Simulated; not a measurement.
The system is Nb2O5.

```
CELL_PARAMETERS angstrom
6.50374 -1.92941 0.00000
6.50374 1.92941 0.00000
-0.05884 0.00000 4.01819
ATOMIC_POSITIONS crystal
Nb 0.14652 0.14652 0.06806
Nb 0.85348 0.85348 0.93194
O 0.31490 0.31490 0.99457
O 0.68510 0.68510 0.00543
O 0.00000 0.00000 0.00000
O 0.14904 0.14904 0.51563
O 0.85096 0.85096 0.48437
```

The cell comes from a database or a generator and needn't be the stable form of this composition.

- Program: an electronic-structure code
- Task: relaxation of cell and atoms
- Functional: revPBE
- Potentials or basis: built-in PAW
- Cutoff: 420 eV (not typed: the program's choice for these potentials)
- k mesh: 7 × 7 × 7
- Occupations: fermi-dirac, width 0.05 eV
- Spin: no spin polarisation

At the start: volume 14.41 Å³/atom.

Q: Where does the relaxation end?

A: It ends after 9 steps and the volume is 14.67 Å³/atom (+1.8 %); space group C2/m (No. 12, to 0.05 Å).

The path:
```tsv
step	energy change (eV)	largest force (eV/Å)	volume (Å³)
1	0.0000	0.5685	100.84
2	-0.0150	0.3434	101.82
3	-0.0195	0.1948	101.90
4	-0.0235	0.0432	102.49
5	-0.0247	0.0491	102.41
6	-0.0245	0.0047	102.53
7	-0.0312	0.0046	102.53
8	-0.0309	0.0053	102.66
9	-0.0313	0.0054	102.66
```

Final structure:
```cif
data_structure
_symmetry_space_group_name_H-M 'P 1'
_symmetry_Int_Tables_number 1
_cell_length_a 6.7866
_cell_length_b 6.7866
_cell_length_c 4.0896
_cell_angle_alpha 90.585
_cell_angle_beta 90.585
_cell_angle_gamma 33.029
_cell_volume 102.66
loop_
_atom_site_label
_atom_site_type_symbol
_atom_site_fract_x
_atom_site_fract_y
_atom_site_fract_z
_atom_site_occupancy
Nb1 Nb 0.14601 0.14601 0.07147 1
Nb2 Nb 0.85399 0.85399 0.92853 1
O1 O 0.31551 0.31551 0.99620 1
O2 O 0.68449 0.68449 0.00380 1
O3 O 0.00000 0.00000 0.00000 1
O4 O 0.14699 0.14699 0.50422 1
O5 O 0.85301 0.85301 0.49578 1
```

Caveat: the plane-wave basis is chosen anew once the cell has moved, so the energies of steps on either side of that aren't comparable; the pressure holds a Pulay correction of +0.5 GPa for the finite cutoff; the PAW data sets come from PBE, with cores solved anew for the run's functional, which leaves a small shift of forces and pressure.

The revPBE cell relaxation behind this (7 atoms in its input) needed 51 s on 4 threads of Arm Neoverse V2, with a peak memory of 0.62 GiB. Launch command: `dft run input.yaml --threads 4 --pin off --max-ram 11264MiB --backend cpu --events-out ev --progress --plain --runs-dir out`. The host was shared, so the time is rough. The program was a development build.
